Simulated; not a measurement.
# LaRuSi (LaSiRu-type): how the settings move a single-point run

Question: which choices in the input matter for LaRuSi (LaSiRu-type)?

Computed with an electronic-structure code (reference: DFT PBE, scalar-relativistic, plane waves, PAW, unless a step's input says otherwise).

## Step 1: The starting structure

The structure is tetragonal, space group P4/nmm (No. 129). Conventional cell: a = 4.253 Å, b = 4.253 Å, c = 7.181 Å, α = 90.00°, β = 90.00°, γ = 90.00°. La (site symmetry 4mm) is surrounded by 4 Ru at 3.11 Å and 5 Si at 3.20 to 3.46 Å. Si (site symmetry 4mm) is surrounded by 4 Ru at 2.44 Å and 5 La at 3.20 to 3.46 Å. Ru (site symmetry -4m2) has 4 Si at 2.44 Å as nearest neighbours.

As a file:

```xyz
6
Lattice="4.2531 0.0000 0.0000 0.0000 4.2531 0.0000 0.0000 0.0000 7.1810" Properties=species:S:1:pos:R:3 pbc="T T T"
La    2.1265    0.0000    4.9113
La    0.0000    2.1265    2.2697
Si    2.1265    0.0000    1.1878
Si    0.0000    2.1265    5.9932
Ru    0.0000    0.0000    0.0000
Ru    2.1265    2.1265    0.0000
```

## Step 2: Baseline

input.yaml reads:

```yaml
crystal:
  lattice:
    - [4.2530565164, 0.0, 0.0]
    - [0.0, 4.2530565164, 0.0]
    - [0.0, 0.0, 7.1810227172]
  atoms:
    - { symbol: La, position: [0.5, 0.0, 0.6839251089] }
    - { symbol: La, position: [0.0, 0.5, 0.3160748911] }
    - { symbol: Si, position: [0.5, 0.0, 0.1654047687] }
    - { symbol: Si, position: [0.0, 0.5, 0.8345952313] }
    - { symbol: Ru, position: [0.0, 0.0, 0.0] }
    - { symbol: Ru, position: [0.5, 0.5, 0.0] }
basis:
  ecutwfc: 420
  ecutrho_ratio: 4
kpoints:
  mp_grid: { grid: [8, 8, 4] }
  band_path:
    path:
      - [[0.0, 0.0, 0.0], [0.0, 0.5, 0.0], [0.5, 0.5, 0.0], [0.0, 0.0, 0.0], [0.0, 0.0, 0.5], [0.0, 0.5, 0.5], [0.5, 0.5, 0.5], [0.0, 0.0, 0.5]]
      - [[0.0, 0.5, 0.0], [0.0, 0.5, 0.5]]
      - [[0.5, 0.5, 0.0], [0.5, 0.5, 0.5]]
    npoints: 14
hamiltonian:
  xc: pbe
scf:
  occupations: { method: gaussian, width: 0.05 }
  n_extra_bands: 26
output:
  forces: true
  stress: true
  eigenvalues: true
  populations: true
  hubbard: { sites: [{ species: La, l: f }] }
  dos: { projected: true, de: 0.02, nscf_kmesh: { grid: [12, 12, 6] } }
  bader: true
  write_density: true
  write_potential: true
  elf: true
  volumetric_format: npy
```

On the command line:

```sh
$ dft run input.yaml --threads 4 --pin off --max-ram 8192MiB --backend cpu --events-out ev --progress --plain --runs-dir out
```

## Step 3: The same system, input altered

input.yaml reads:

```yaml
crystal:
  lattice:
    - [4.2530565164, 0.0, 0.0]
    - [0.0, 4.2530565164, 0.0]
    - [0.0, 0.0, 7.1810227172]
  atoms:
    - { symbol: La, position: [0.5, 0.0, 0.6839251089] }
    - { symbol: La, position: [0.0, 0.5, 0.3160748911] }
    - { symbol: Si, position: [0.5, 0.0, 0.1654047687] }
    - { symbol: Si, position: [0.0, 0.5, 0.8345952313] }
    - { symbol: Ru, position: [0.0, 0.0, 0.0] }
    - { symbol: Ru, position: [0.5, 0.5, 0.0] }
basis:
  ecutwfc: 420
  ecutrho_ratio: 4
kpoints:
  mp_grid: { grid: [8, 8, 4] }
hamiltonian:
  xc: pbe
scf:
  occupations: { method: gaussian, width: 0.05 }
  convergence: { dr2_threshold: 0.0001 }
output:
  forces: true
  stress: true
  write_density: true
  write_potential: true
  elf: true
  volumetric_format: npy
```

## Step 5: Variant: mp_grid.grid [5, 5, 3], occupations.method methfessel_paxton, occupations.width 0.005

input.yaml reads:

```yaml
crystal:
  lattice:
    - [4.2530565164, 0.0, 0.0]
    - [0.0, 4.2530565164, 0.0]
    - [0.0, 0.0, 7.1810227172]
  atoms:
    - { symbol: La, position: [0.5, 0.0, 0.6839251089] }
    - { symbol: La, position: [0.0, 0.5, 0.3160748911] }
    - { symbol: Si, position: [0.5, 0.0, 0.1654047687] }
    - { symbol: Si, position: [0.0, 0.5, 0.8345952313] }
    - { symbol: Ru, position: [0.0, 0.0, 0.0] }
    - { symbol: Ru, position: [0.5, 0.5, 0.0] }
basis:
  ecutwfc: 420
  ecutrho_ratio: 4
kpoints:
  mp_grid: { grid: [5, 5, 3] }
hamiltonian:
  xc: pbe
scf:
  occupations: { method: methfessel_paxton, width: 0.005 }
output:
  forces: true
  stress: true
```

## Step 6: Variant: ecutwfc 550 eV, ecutrho_ratio 8, dr2_threshold 1.0e-05

input.yaml reads:

```yaml
crystal:
  lattice:
    - [4.2530565164, 0.0, 0.0]
    - [0.0, 4.2530565164, 0.0]
    - [0.0, 0.0, 7.1810227172]
  atoms:
    - { symbol: La, position: [0.5, 0.0, 0.6839251089] }
    - { symbol: La, position: [0.0, 0.5, 0.3160748911] }
    - { symbol: Si, position: [0.5, 0.0, 0.1654047687] }
    - { symbol: Si, position: [0.0, 0.5, 0.8345952313] }
    - { symbol: Ru, position: [0.0, 0.0, 0.0] }
    - { symbol: Ru, position: [0.5, 0.5, 0.0] }
basis:
  ecutwfc: "550 eV"
  ecutrho_ratio: 8
kpoints:
  mp_grid: { grid: [8, 8, 4] }
hamiltonian:
  xc: pbe
scf:
  occupations: { method: gaussian, width: 0.05 }
  convergence: { dr2_threshold: 1.0e-05 }
output:
  forces: true
  stress: true
```

## Step 7: A run with other settings

input.yaml reads:

```yaml
crystal:
  lattice:
    - [4.2530565164, 0.0, 0.0]
    - [0.0, 4.2530565164, 0.0]
    - [0.0, 0.0, 7.1810227172]
  atoms:
    - { symbol: La, position: [0.5, 0.0, 0.6839251089] }
    - { symbol: La, position: [0.0, 0.5, 0.3160748911] }
    - { symbol: Si, position: [0.5, 0.0, 0.1654047687] }
    - { symbol: Si, position: [0.0, 0.5, 0.8345952313] }
    - { symbol: Ru, position: [0.0, 0.0, 0.0] }
    - { symbol: Ru, position: [0.5, 0.5, 0.0] }
basis:
  ecutwfc: 420
  ecutrho_ratio: 4
kpoints:
  mp_grid: { grid: [8, 8, 4] }
hamiltonian:
  xc: pbe
scf:
  occupations: { method: tetrahedron_uncorrected }
  algorithm: direct_min
  convergence: { dr2_threshold: 1.0e-11 }
output:
  forces: true
  stress: true
```

(Steps that only read results are left out.)

What does the calculation give? Wanted: for each run, ending; energy change; pressure; gap; force.

**Answer**, as computed:

| run | ending | energy change | pressure (GPa) | gap (eV) | force (eV/Å) | cycles | time |
| --- | --- | --- | --- | --- | --- | --- | --- |
| reference | converged | 0 | 0.0 | 0.00 | 0.00 | 6 | 33 s |
| 1: dr2_threshold 0.0001 | converged | 0.0 meV/atom | 0.0 | 0.00 | 0.00 | 6 | 5.6 s |
| 2: mp_grid.grid [5, 5, 3], occupations.method methfessel_paxton, occupations.width 0.005 | converged | +3.0 meV/atom (σ→0) | 0.1 | 0.00 | 0.05 | 7 | 1.5 s |
| 3: ecutwfc 550 eV, ecutrho_ratio 8, dr2_threshold 1.0e-05 | converged | -1.2 meV/atom | 0.0 | 0.00 | 0.00 | 6 | 5.3 s |
| 4: occupations.method tetrahedron_uncorrected, scf.algorithm direct_min, dr2_threshold 1.0e-11, width left out | refused | - | - | - | - | - | 0.02 s |

Times don't compare one to one where runs were asked for different outputs or read a saved state (see the inputs); cycles may leave out searches for a lower state.

Residual by cycle in the longest SCF loop of each run; runs are numbered as in the table. The quantity is the density residual dr2, in eV.

| cycle | reference | run 1 | run 2 | run 3 |
| --- | --- | --- | --- | --- |
| 1 | 0.0135 | 0.0165 | 0.0371 | 0.0168 |
| 2 | 0.00454 | 0.00372 | 0.00309 | 0.00356 |
| 3 | 1.5e-4 | 3.4e-4 | 3.7e-4 | 3.8e-4 |
| 4 | 9.0e-6 | 5.4e-5 | 1.5e-5 | 5.8e-5 |
| 5 | 6.4e-7 | 2.8e-6 | 1.4e-6 | 2.4e-6 |
| 6 | 5.6e-8 | 4.4e-7 | 1.3e-7 | 2.9e-7 |
| 7 | - | - | 3.9e-9 | - |

**Reading.** The reference has no spin polarisation; with Ru present, a magnetic state may lie lower. 1 of the 4 altered inputs did not end normally.

Run times: 4 of the runs behind this (inputs of 6 atoms) took 1.5 to 33 s of wall time each, on 4 threads of Arm Neoverse V1. Among them: PBE single point, 33 s. The hosts were shared with other jobs. The program was a development build.
